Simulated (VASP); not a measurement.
Ti2AlN:

```
CELL_PARAMETERS angstrom
2.98003 0.00000 0.00000
-1.49002 2.58078 0.00000
0.00000 0.00000 13.62440
ATOMIC_POSITIONS crystal
Ti 0.33333 0.66667 0.08584
Ti 0.66667 0.33333 0.58584
Ti 0.66667 0.33333 0.91416
Ti 0.33333 0.66667 0.41416
Al 0.33333 0.66667 0.75000
Al 0.66667 0.33333 0.25000
N 0.00000 0.00000 0.00000
N 0.00000 0.00000 0.50000
```

The cell comes from a database or a generator and needn't be the stable form of this composition.

* Program: VASP 6.6.1
* Task: relaxation of cell and atoms
* Functional: PBEsol
* Potentials or basis: VASP PAW PBE potentials, release 64 (Ti_sv, Al, N)
* Cutoff: 600 eV
* k mesh: 15 × 15 × 3
* Occupations: methfessel-paxton, width 0.1 eV
* Spin: no spin polarisation

At the start: pressure -3.6 GPa; volume 13.10 Å³/atom.

Q: Where does the relaxation end?

A: Over 5 steps the energy falls by 3.5 meV/atom and the volume is 12.87 Å³/atom (-1.7 %); space group P6_3/mmc (No. 194, to 0.05 Å).

The path:
```csv
step,energy change (eV),largest force (eV/Å),pressure (GPa),volume (Å³)
1,0.0000,0.3854,-3.56,104.78
2,0.0234,0.4520,5.58,100.43
3,-0.0278,0.0499,0.10,102.90
4,-0.0278,0.0428,0.16,102.86
5,-0.0282,0.0044,0.11,102.99
```

Final structure:
```
Ti Al N
1.0
     2.96539    0.00000    0.00000
    -1.48270    2.56810    0.00000
     0.00000    0.00000   13.52376
Ti Al N
4 2 2
Cartesian
  0.0000 1.7121 1.1510
  1.4827 0.8560 7.9129
  1.4827 0.8560 12.3727
  0.0000 1.7121 5.6109
  0.0000 1.7121 10.1428
  1.4827 0.8560 3.3809
  0.0000 0.0000 13.5238
  0.0000 0.0000 6.7619
```

Caveat: the PAW data sets were made with another functional, which shifts forces and pressure a little.

Time and hardware: the PBEsol cell relaxation behind this (8 atoms in its input) took 11 min on 2 MPI ranks of Intel Xeon Platinum 8175M (Skylake/Cascade Lake). The command was `mpirun -np 2 vasp_std > vasp.out`. The host was shared, so the time is rough.
